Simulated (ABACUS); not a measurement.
Wanted: the native input for an ABACUS 3.10.1 run.

* Task: single point
* Functional: PBE
* Potentials or basis: PseudoDojo NC SR 0.4.1 PBE standard
* Cutoff: 1116 eV
* Density cutoff: 4463 eV
* Basis: plane waves
* k mesh: 8 × 8 × 8
* Occupations: fermi-dirac, width 0.05 eV
* Spin: no spin polarisation
* Radial cutoff of the potentials (pseudo_rcut): 10 bohr
* SCF threshold on the density: 1e-08
* Max SCF steps: 100
* Eigensolver: dav
* Mixing: broyden
* Mixing share: 0.7
* Symmetry key: 1
* Bands: 17

AgI:

```
CELL_PARAMETERS angstrom
0.00000 3.08450 3.08450
3.08450 0.00000 3.08450
3.08450 3.08450 0.00000
ATOMIC_POSITIONS crystal
I 0.49025 0.50137 0.50431
Ag 0.01585 0.99614 0.99429
```

The cell comes from a database or a generator and needn't be the stable form of this composition.

The cell isn't the ideal one: atoms moved at random, drawn with an rms of 0.05 Å.

These files were run (other wordings do the same):

INPUT

```
INPUT_PARAMETERS
suffix              AgI
calculation         scf
basis_type          pw
pseudo_dir          ./
symmetry            1
dft_functional      pbe
ecutwfc             82
pseudo_rcut         10
nspin               1
nbands              17
ks_solver           dav
smearing_method     fd
smearing_sigma      0.00367493
scf_thr             1e-08
scf_nmax            100
mixing_type         broyden
mixing_beta         0.7
cal_force           1
cal_stress          1
kpar                4
```

STRU

```
ATOMIC_SPECIES
I 126.9045 I.upf
Ag 107.8682 Ag.upf

LATTICE_CONSTANT
1.8897261246

LATTICE_VECTORS
0.0000000000 3.0845000000 3.0845000000
3.0845000000 0.0000000000 3.0845000000
3.0845000000 3.0845000000 0.0000000000

ATOMIC_POSITIONS
Direct

I
0.0
1
0.4902530000 0.5013740000 0.5043050000 1 1 1

Ag
0.0
1
0.0158450000 -0.0038630000 -0.0057080000 1 1 1
```

KPT

```
K_POINTS
0
Gamma
8 8 8 0 0 0
```

Potentials or basis: PseudoDojo NC SR 0.4.1 PBE standard, plane waves.

Run with:

```console
$ OMP_NUM_THREADS=1 mpirun -np 4 abacus > log
```

It gave:

```yaml
Pressure: -0.1 GPa
Largest_force: 0.045 eV/Å
Band_gap_on_the_k_mesh: 0.74 eV, indirect (least direct gap 2.24 eV)
```

Caveat: spin-orbit coupling is left out, which moves the levels of the heavy elements.

It took 52 s on 4 MPI ranks on Intel(R) Xeon(R) 6975P-C (Granite Rapids), with other jobs on the host, peak memory 0.8 GiB a rank.
